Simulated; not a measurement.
## Energy ranking of PtSeS structures

The calculation used DFT PBEsol, scalar-relativistic, plane waves, PAW. Settings: cutoff 420 eV, Γ-centred meshes no coarser than 0.19 Å⁻¹ for metals and 0.3 Å⁻¹ for insulators (2π included), Gaussian smearing.

These are static lattice energies at zero pressure. Only the structures computed here compete, so a lower one can exist. The k mesh leaves about 4 meV/atom of noise in metals. Spin–orbit coupling is left out. No run is spin-polarised.

```csv
#,started from,space group,atoms,V (Å³/atom),ΔE (meV/atom),gap on mesh (eV)
1,database cell,P3m1 (No. 156),3,18.5,0,0.00
2,"matlockite type, changed",P4/nmm (No. 129),6,21.1,453,0.00
3,"sites of a reported NiPS cell, changed",P2_13 (No. 198),12,19.1,612,0.00
4,"sites of a reported TiCrP cell, changed",P-62m (No. 189),9,18.3,921,0.00
```

The lowest structure: Space group P3m1 (No. 156), trigonal, a = 3.667 Å, c = 4.760 Å. Pt is coordinated by 3 S at 2.42 Å and 3 Se at 2.49 Å; Se has 3 Pt at 2.49 Å; S has 3 Pt at 2.42 Å. Its energy against the elements is -0.41 eV/atom. The zero of energy is the lowest elemental structures computed at the same level; no fitted shifts are applied.

Space group P3m1 (No. 156). a = 3.667 Å, b = 3.667 Å, c = 4.760 Å, α = 90.00°, β = 90.00°, γ = 120.00°
| atom | site | symmetry | x | y | z |
| --- | --- | --- | --- | --- | --- |
| Pt | 1b | 3m. | 0.3333 | 0.6667 | 0.0093 |
| Se | 1a | 3m. | 0.0000 | 0.0000 | 0.7359 |
| S | 1c | 3m. | 0.6667 | 0.3333 | 0.2548 |

The second: Space group P4/nmm (No. 129), tetragonal, a = 4.305 Å, c = 6.846 Å. Pt is coordinated by 4 S at 2.35 Å and 1 Se at 2.42 Å; Se has 1 Pt at 2.42 Å and 4 Se at 3.05 Å; S has 4 Pt at 2.35 Å and 4 S at 3.04 Å.

Time and hardware: 11 of the runs behind this took 1.6 s to 17 min of wall time each (median 54 s), on 1 to 8 threads of various AMD EPYC, Arm Neoverse and Intel Xeon processors (where recorded). Some hosts were shared, so the times are rough. The program was a development build.
